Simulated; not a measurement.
Set up this calculation, as the native input.

```
Task                : relaxation of cell and atoms
Functional          : PBE
Potentials or basis : built-in PAW
Cutoff              : 420 eV (not typed: the program's choice for these potentials)
k mesh              : 9 × 9 × 9
Occupations         : fermi-dirac, width 0.05 eV
Spin                : no spin polarisation
```

ZrS:

```xyz
2
Lattice="0.0000 2.6250 2.6250 2.6250 0.0000 2.6250 2.6250 2.6250 0.0000" Properties=species:S:1:pos:R:3 pbc="T T T"
Zr    0.0000    0.0000    0.0000
S     2.6250    2.6250    2.6250
```

These files were run (other wordings do the same):

input.yaml

```yaml
crystal:
  lattice:
    - [0.0, 2.625, 2.625]
    - [2.625, 0.0, 2.625]
    - [2.625, 2.625, 0.0]
  atoms:
    - { symbol: Zr, position: [0.0, 0.0, 0.0] }
    - { symbol: S, position: [0.5, 0.5, 0.5] }
hamiltonian:
  xc: pbe
  pseudopotentials: { kind: paw }
kpoints:
  mp_grid: { grid: [9, 9, 9] }
scf:
  occupations: { method: fermi_dirac, width: 0.05 }
output:
  forces: true
  stress: true
  write_density: true
  write_potential: true
  elf: true
  volumetric_format: npy
relax:
  f_tol: 0.01
  max_steps: 40
  cell: { stress_tol: 0.05 }
```

Potentials or basis: built-in PAW.

The run is started by

```bash
$ dft run input.yaml --threads 2 --pin off --max-ram 5632MiB --backend cpu --events-out ev --progress --plain --runs-dir out
```

It gave:

The relaxed volume is 17.86 Å³/atom. The relaxed cell is a = 3.697 Å, b = 3.697 Å, c = 3.697 Å, α = 60.00°, β = 60.00°, γ = 60.00°. The space group after relaxing (to 0.05 Å) is Fm-3m (No. 225) and the energy gained by relaxing is 1.2 meV/atom. The ionic steps are 4, the pressure after relaxing is 0.0 GPa and the band gap on the k mesh is none (metal or under the smearing width).

Caveat: the plane-wave basis is chosen anew once the cell has moved, so the energies of steps on either side of that aren't comparable.

It took 2 s on 2 threads of Intel(R) Xeon(R) 6975P-C (Granite Rapids), on a shared host, peak memory 0.38 GiB.
